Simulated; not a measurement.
Input and command of a plane-wave DFT calculation:

```yaml
crystal:
  lattice:
    - [3.3909340058, 0.0, 0.0]
    - [-1.6954670029, 2.9366349916, 0.0]
    - [0.0, 0.0, 5.609546]
  atoms:
    - { symbol: B, position: [0.33333333, 0.66666667, 0.374676] }
    - { symbol: B, position: [0.66666667, 0.33333333, 0.874676] }
    - { symbol: As, position: [0.33333333, 0.66666667, 0.000323] }
    - { symbol: As, position: [0.66666667, 0.33333333, 0.500323] }
basis:
  ecutwfc: 420
kpoints:
  mp_grid: { grid: [9, 9, 6] }
hamiltonian:
  xc: pbe
scf:
  occupations: { method: gaussian, width: 0.02 }
output:
  forces: true
  stress: true
  eigenvalues: true
  write_density: true
  write_potential: true
  elf: true
  volumetric_format: npy
relax:
  adjacent_minimum: "off"
  f_tol: 0.005
  max_steps: 80
  cell: { stress_tol: 0.05 }
```

```bash
dft run input.yaml --threads 1 --pin off --max-ram 2560MiB --backend cpu --events-out ev --progress --plain --runs-dir out
```

Processor: AMD EPYC 7R43 64-Core Processor (Zen 3), 1 thread, on a host shared with other jobs.

Question: How long does it run, and how much memory does it take?

Answer: About 43 s on 1 thread of AMD EPYC 7R43 64-Core Processor (Zen 3), on a shared host, peak memory 0.43 GiB. It solves 22 bands at 48 k points (the mesh reduced by the symmetry that the task leaves, which can be less than the crystal's) with about 1099 plane waves (on the last cell), in 28 SCF iterations over 7 ionic steps.
